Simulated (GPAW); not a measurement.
# Al (Fm-3m) in GPAW: further runs, part 2 of 2

GPAW 26.7.0. The steps go on from the part before.

## (3) Relaxation of cell and atoms, BLYP+D4

run.py reads:

```python
from ase.calculators.mixing import SumCalculator
from ase.filters import FrechetCellFilter
from ase.io import read, write
from ase.optimize import FIRE
from dftd4.ase import DFTD4
from gpaw import GPAW, PW, setup_paths

setup_paths.insert(0, '.')

atoms = read('Al.xyz')

calc = GPAW(mode=PW(600),
            xc='BLYP',
            kpts={'size': (11, 11, 11), 'gamma': True},
            occupations={'name': 'fermi-dirac', 'width': 0.05},
            nbands=7,
            convergence={'density': 1e-05, 'forces': 0.0001},
            eigensolver='davidson',
            maxiter=150,
            txt='gpaw.txt')
atoms.calc = SumCalculator([calc, DFTD4(method='blyp')])
opt = FIRE(FrechetCellFilter(atoms), trajectory='relax.traj', logfile='-')
done = opt.run(fmax=0.02, steps=40)
calc.write('gs.gpw')
write('result.traj', atoms)
print('Converged:', done)
print('Cell:', atoms.cell.cellpar().round(4))
print('Volume:', round(atoms.get_volume(), 4))
print(atoms.get_scaled_positions().round(5))
```

Al.xyz reads:

```xyz
1
Lattice="0.0000000000 2.0248050000 2.0248050000 2.0248050000 0.0000000000 2.0248050000 2.0248050000 2.0248050000 0.0000000000" Properties=species:S:1:pos:R:3 pbc="T T T"
Al     0.0000000000      0.0000000000      0.0000000000
```

Potentials or basis: PAW data sets generated in the run's folder for this functional, pw.

Started as:

```console
gpaw-setup -f BLYP Al
OMP_NUM_THREADS=1 python run.py
```

The run converged. Its results:

* Free energy: -3.2980 eV
* Relaxed volume: 15.81 Å³/atom
* Relaxed cell: a = 2.817 Å, b = 2.817 Å, c = 2.817 Å, α = 60.00°, β = 60.00°, γ = 60.00°
* Space group after relaxing (to 0.05 Å): Fm-3m (No. 225)
* Energy gained by relaxing: 7.9 meV/atom
* Ionic steps: 7
* Pressure after relaxing: 0.2 GPa
* Band gap on the k mesh: none (metal or under the smearing width)
* Dispersion energy per atom: -0.682 eV

The path:
```
step  energy change (eV)  largest force (eV/Å)  pressure (GPa)  volume (Å³)
   1              0.0000                0.0000           -3.23        16.60
   2             -0.0030                0.0000           -2.60        16.44
   3             -0.0067                0.0000           -1.38        16.14
   4             -0.0079                0.0000            0.28        15.79
   5             -0.0079                0.0000            0.27        15.79
   6             -0.0079                0.0000            0.24        15.80
   7             -0.0079                0.0000            0.19        15.81
```

Final structure:
```
Al
1.0
     0.00000    1.99193    1.99193
     1.99193    0.00000    1.99193
     1.99193    1.99193    0.00000
Al
1
Direct
  0.00000 0.00000 0.00000
```

Levels at points of the mesh, in eV from the Fermi level:
| k point | band 1 | band 2 | band 3 | band 4 |
| --- | --- | --- | --- | --- |
| (0.00, 0.00, 0.00) | -11.43 | 12.78 | 12.78 | 12.78 |

Caveat: the real-space grid changes only in steps as the cell moves; pairwise dispersion overbinds metals, which lowers pressure and volume.

## (4) Single point, PBE

run.py reads:

```python
from ase.dft.bandgap import bandgap
from ase.io import read, write
from ase.units import Bohr, GPa
from gpaw import GPAW, PW
from gpaw.elf import elf_from_dft_calculation

atoms = read('Al.xyz')

calc = GPAW(mode=PW(600),
            xc='PBE',
            kpts={'size': (11, 11, 11), 'gamma': True},
            occupations={'name': 'methfessel-paxton', 'order': 0, 'width': 0.027000000000000003},
            nbands=7,
            convergence={'density': 1e-05, 'energy': 1e-05},
            maxiter=150,
            txt='gpaw.txt')
atoms.calc = calc
energy = atoms.get_potential_energy()
forces = atoms.get_forces()
stress = atoms.get_stress()
calc.write('gs.gpw')
write('result.traj', atoms)
print(f'Energy: {energy:.6f} eV')
print('Forces (eV/A):')
print(forces.round(4))
print('Stress (GPa):', (stress / GPa).round(3))
print('Fermi level:', round(calc.get_fermi_level(), 4), 'eV')
print(f'Gap: {bandgap(calc)[0]:.4f} eV, direct: {bandgap(calc, direct=True)[0]:.4f} eV')

# fields on the real-space grid
write('density.cube', atoms, data=calc.get_pseudo_density() * Bohr**3)
write('potential.cube', atoms, data=calc.get_electrostatic_potential())
write('elf.cube', atoms, data=elf_from_dft_calculation(calc).data)
```

Al.xyz is that of step 3.

Potentials or basis: GPAW PAW data sets (gpaw-data 1.2.1), pw.

Started as:

```console
OMP_NUM_THREADS=1 python run.py
```

gpaw.txt:

```text
__  _  _
 | _ |_)|_||  |
 |__||  | ||/\| - 26.7.0

Input parameters:
  mode=PW(ecut=600.0),
  convergence={'density': 1e-05, 'energy': 1e-05},
  kpts=MonkhorstPack(size=(11, 11, 11), gamma=True),
  maxiter=150,
  nbands=7,
  occupations=Occupations(name='methfessel-paxton', order=0, width=0.027000000000000003),
  xc=XC(name='PBE')

Diagonalizing LCAO Hamiltonian
Converting LCAO to pw mode

       Al

Atoms  # Å, Bohr magnetons
|   | symbol |        x |        y |        z |    initial magnetic moments |
|---|--------|----------|----------|----------|-----------------------------|
| 0 |     Al | 0.000000 | 0.000000 | 0.000000 | ( 0.0000,  0.0000,  0.0000) |

Unit cell  # Å
| periodic |        x |        y |        z |  lengths |    angles |
|----------|----------|----------|----------|----------|-----------|
|      yes | 0.000000 | 2.024805 | 2.024805 | 2.863507 | 60.000000 |
|      yes | 2.024805 | 0.000000 | 2.024805 | 2.863507 | 60.000000 |
|      yes | 2.024805 | 2.024805 | 0.000000 | 2.863507 | 60.000000 |

[... 167 lines left out ...]
|iter:   5| |   -3.744434 | -6.02 | -2.91 |
|iter:   6| |   -3.744436c| -6.55 | -3.33 |
|iter:   7| |   -3.744436c| -8.52c| -4.58 |
|iter:   8| |   -3.744436c| -9.01c| -5.06c|

Converged in 8 steps
Energy contributions relative to reference atoms: (reference = -6603.423265)

Energy contributions:
  Kinetic:           3.501464
  Coulomb:          -1.651541
  Zero:             -0.006308
  External:          0.000000
  Xc:               -5.587730
  Entropy:          -0.000643
  Spinorbit:         0.000000
  ----------------------------
  Free energy:      -3.744757
  Extrapolated:     -3.744436

dipole moment: (-6.948246, -6.948246, -6.948246)  # |e|*Ang

Fermi level: 7.120
Eigenvalues  # (at kpt = [0.000, 0.000, 0.000])
| band index |      eig [eV] | occ [0-2] |
|------------|---------------|-----------|
|          0 |        -3.995 |     2.000 |
|          1 |        19.692 |     0.000 |
|          2 |        19.692 |     0.000 |
|          3 |        19.692 |     0.000 |
|          4 |        21.140 |     0.000 |
|          5 |        21.140 |     0.000 |
|          6 |        21.140 |     0.000 |

No gap
No difference between direct/indirect transitions

Forces  # eV/Ang
|        x |        y |        z |
|----------|----------|----------|
| -0.00000 | -0.00000 | -0.00000 |  # Al   0

Stress tensor  # eV/Ang^3
|         x |         y |        z |
|-----------|-----------|----------|
|  0.002218 | -0.000000 | 0.000000 |
| -0.000000 |  0.002218 | 0.000000 |
|  0.000000 |  0.000000 | 0.002218 |

# Writing to gs.gpw (mode='')
```

stdout:

```text
Energy: -3.744436 eV
Forces (eV/A):
[[-0. -0. -0.]]
Stress (GPa): [ 0.355  0.355  0.355  0.     0.    -0.   ]
Fermi level: 7.1205 eV
Gap: 0.0000 eV, direct: 0.0000 eV
```

Results:

```
Free energy            : -3.7448 eV
Pressure               : -0.4 GPa
Band gap on the k mesh : none (metal or under the smearing width)
```

Levels at points of the mesh, in eV from the Fermi level:
```tsv
k point	band 1	band 2	band 3	band 4
(0.00, 0.00, 0.00)	-11.12	12.57	12.57	12.57
```

## (5) Single point, PBE

run.py reads:

```python
from ase.dft.bandgap import bandgap
from ase.io import read, write
from ase.units import GPa
from gpaw import GPAW, PW

atoms = read('POSCAR')

calc = GPAW(mode=PW(600),
            xc='PBE',
            kpts={'size': (11, 11, 11), 'gamma': True},
            occupations={'name': 'methfessel-paxton', 'order': 0, 'width': 0.028000000000000004},
            nbands=7,
            convergence={'density': 1e-05, 'energy': 1e-05},
            maxiter=150,
            txt='gpaw.txt')
atoms.calc = calc
energy = atoms.get_potential_energy()
forces = atoms.get_forces()
stress = atoms.get_stress()
calc.write('gs.gpw')
write('result.traj', atoms)
print(f'Energy: {energy:.6f} eV')
print('Forces (eV/A):')
print(forces.round(4))
print('Stress (GPa):', (stress / GPa).round(3))
print('Fermi level:', round(calc.get_fermi_level(), 4), 'eV')
print(f'Gap: {bandgap(calc)[0]:.4f} eV, direct: {bandgap(calc, direct=True)[0]:.4f} eV')
```

POSCAR reads:

```
Al
1.0
    0.0000000000      2.0248050000      2.0248050000
    2.0248050000      0.0000000000      2.0248050000
    2.0248050000      2.0248050000      0.0000000000
Al
1
Direct
    0.0000000000      0.0000000000      0.0000000000
```

Started as:

```console
OMP_NUM_THREADS=1 python run.py
```

It converged, with:

```
Free energy            : -3.7448 eV
Pressure               : -0.4 GPa
Band gap on the k mesh : none (metal or under the smearing width)
```

Levels at points of the mesh, in eV from the Fermi level:
| k point | band 1 | band 2 | band 3 | band 4 |
| --- | --- | --- | --- | --- |
| (0.00, 0.00, 0.00) | -11.12 | 12.57 | 12.57 | 12.57 |

## (6) Single point, RPBE

Edit run.py of step 5 so:

```diff
@@ -5,8 +5,8 @@
 
-atoms = read('POSCAR')
+atoms = read('Al.xyz')
 
 calc = GPAW(mode=PW(600),
-            xc='PBE',
+            xc='RPBE',
             kpts={'size': (11, 11, 11), 'gamma': True},
-            occupations={'name': 'methfessel-paxton', 'order': 0, 'width': 0.028000000000000004},
+            occupations={'name': 'methfessel-paxton', 'order': 0, 'width': 0.02},
             nbands=7,
```

Al.xyz is that of step 4.

Potentials or basis: the program's PAW data sets (release 1.2.1) made for this functional, pw.

Started as:

```console
OMP_NUM_THREADS=1 python run.py
```

Results (log left out):

```
Free energy            : -3.4904 eV
Pressure               : 1.1 GPa
Band gap on the k mesh : none (metal or under the smearing width)
```

Levels at points of the mesh, in eV from the Fermi level:
| k point | band 1 | band 2 | band 3 | band 4 |
| --- | --- | --- | --- | --- |
| (0.00, 0.00, 0.00) | -11.12 | 12.58 | 12.58 | 12.58 |

## (7) Summary

| task | level | potentials or basis | cell | smearing | eigensolver | optimizer | fmax | max steps | convergence | gap on the mesh (eV) | pressure (GPa) | relaxed volume (Å³/atom) |
| --- | --- | --- | --- | --- | --- | --- | --- | --- | --- | --- | --- | --- |
| relaxation of cell and atoms | BLYP+D3(BJ) | PAW data sets generated in the run's folder for this functional, pw | relaxed | fermi-dirac 0.05 eV | davidson | FIRE | 0.02 eV/Å | 40 | density=1e-05 forces=0.0001 | none | 0.2 | 15.47 |
| relaxation of cell and atoms | BLYP+D4 | PAW data sets generated in the run's folder for this functional, pw | relaxed | fermi-dirac 0.05 eV | davidson | FIRE | 0.02 eV/Å | 40 | density=1e-05 forces=0.0001 | none | 0.2 | 15.81 |
| single point | PBE | GPAW PAW data sets (gpaw-data 1.2.1), pw | as given | gaussian 0.027 eV | - | - | - | - | - | none | -0.4 | - |
| single point | PBE | GPAW PAW data sets (gpaw-data 1.2.1), pw | as given | gaussian 0.028 eV | - | - | - | - | - | none | -0.4 | - |
| single point | RPBE | the program's PAW data sets (release 1.2.1) made for this functional, pw | as given | gaussian 0.02 eV | - | - | - | - | - | none | 1.1 | - |

Alike in all rows: no spin polarisation; k mesh 11 × 11 × 11; cutoff (eV) 600.

Caveats: the real-space grid changes only in steps as the cell moves (some runs); pairwise dispersion overbinds metals, which lowers pressure and volume (some runs).

Absolute energies hang on the potentials; compare differences alone.

## (8) How close it comes

Step 2. The cell as given is a measured one (16.60 Å³/atom); BLYP+D3(BJ) puts the equilibrium volume -6.8 % from it, thermal expansion not counted.

Step 3. The cell as given is a measured one (16.60 Å³/atom); BLYP+D4 puts the equilibrium volume -4.8 % from it, thermal expansion not counted.
